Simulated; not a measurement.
LiLa2HO3 with basis.ecutwfc changed

Level of theory: PBE+U (O 7 eV), no spin polarisation, scalar-relativistic; plane waves to 420 eV (PAW set soft_2), k-mesh 8×8×8. These are the settings of the reference run.

Cell:

```yaml
crystal:
  lattice:
    - [-1.80733, 1.88578, 6.54479]
    - [1.80733, -1.88578, 6.54479]
    - [1.80733, 1.88578, -6.54479]
  atoms:
    - { symbol: H, position: [0.00000, 0.50000, 0.50000] }
    - { symbol: La, position: [0.36403, 0.36403, 0.00000] }
    - { symbol: La, position: [0.63597, 0.63597, 0.00000] }
    - { symbol: Li, position: [0.00000, 0.00000, 0.00000] }
    - { symbol: O, position: [0.50000, 0.00000, 0.50000] }
    - { symbol: O, position: [0.82398, 0.82398, 0.00000] }
    - { symbol: O, position: [0.17602, 0.17602, 0.00000] }
```

The reference run of this cell is solved again as a single point with these keys changed:

| key | reference run | changed run |
| --- | --- | --- |
| basis.ecutwfc | 420 | 58.8 Ry |

Q: How does the changed run end?

A: 

| quantity | reference run | changed run |
| --- | --- | --- |
| energy, changed less reference (meV an atom) | 0 | -3.0 |
| pressure (GPa) | 0.0 | 0.0 |
| largest force (eV/Å) | 0.00 | 0.00 |
| gap on the mesh (eV) | 2.70 | 2.70 |

The energy moves by 3.0 meV an atom (0.02 eV for the cell). It took 9 iterations.

Caveats: a single point, atoms not relaxed again; semilocal functionals make gaps too small and can close them.

Of two timed runs behind this (inputs of 7 atoms), the shorter took 6.8 s of wall time and the longer 24 s, on 8 threads of AMD EPYC 7B13 (Zen 3). Among them: PBE+U cell relaxation, 24 s. Launch command: `dft run input.yaml --threads 8 --pin off --max-ram 14336MiB --backend cpu --events-out ev --progress --plain --runs-dir out`. The hosts were shared, so the times are rough. The program was a development build.
